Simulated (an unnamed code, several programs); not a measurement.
Sr2MgMoO6 (from a published structure), relaxed with r2SCAN in the unnamed code (plane waves, PAW): the symmetry is P-1 (No. 2, triclinic); a = 5.571 Å, b = 5.574 Å, c = 5.576 Å, α = 60.1°, β = 60.1°, γ = 89.8° in the conventional setting, 12.30 Å³ an atom. Sr has 12 O at 2.55–3.06 Å; Mg has 6 O at 2.06 Å; Mo has 6 O at 1.91–1.92 Å; O has 1 Mo at 1.92 Å and 1 Mg at 2.06 Å and 4 Sr at 2.66–2.92 Å; O has 1 Mo at 1.91 Å and 1 Mg at 2.06 Å and 4 Sr at 2.55–3.06 Å; O has 1 Mo at 1.91 Å and 1 Mg at 2.06 Å and 4 Sr at 2.63–2.97 Å. The cell was then scaled with its shape and fractional coordinates held, which makes it stiffer than a relaxed compression. Computed at 0 K without zero-point motion; spin polarisation is off.

```
V (Å³/atom)  E (meV/atom)
     11.563         27.26
     12.301          0.00
     12.670          5.72
     13.039         21.81
```

Question: Pass a cubic E = c₀ + c₁u + c₂u² + c₃u³, with u = V − 12.393 Å³, through these points.

Answer: c₀ = 0.35, c₁ = +7.865, c₂ = 43.311, c₃ = -6.2944 (meV and Å³).

Question: Where is the minimum, and what bulk modulus follows?

Answer: dE/du = 0 at u = -0.089, so V₀ = 12.30 Å³. B = V₀ d²E/dV² = 12.30 × (2c₂ + 6c₃u) = 12.30 × 89.985 = 1107 meV/Å³, and 1 meV/Å³ is 0.16022 GPa: 177 GPa. A third-order Birch-Murnaghan fit to all five points gives 12.30 Å³ and 176 GPa.

Question: Predict the energy and the pressure at the withheld volume, 11.932 Å³.

Answer: With u = -0.461: E ≈ 6.55 meV and P = −dE/dV ≈ +5.78 GPa. The run gives 6.46 meV and, from its stress, +5.75 GPa.

Timing: 5 of the runs behind this (r2SCAN single point; inputs of 10 atoms) took 32 to 37 s of wall time each (median 34 s), on 2 threads of Arm Neoverse V2. Launch command: `dft run input.yaml --threads 2 --pin off --max-ram 3686MiB --backend cpu --events-out ev --progress --plain --runs-dir out`. The hosts were shared, and the unnamed code was a development build.
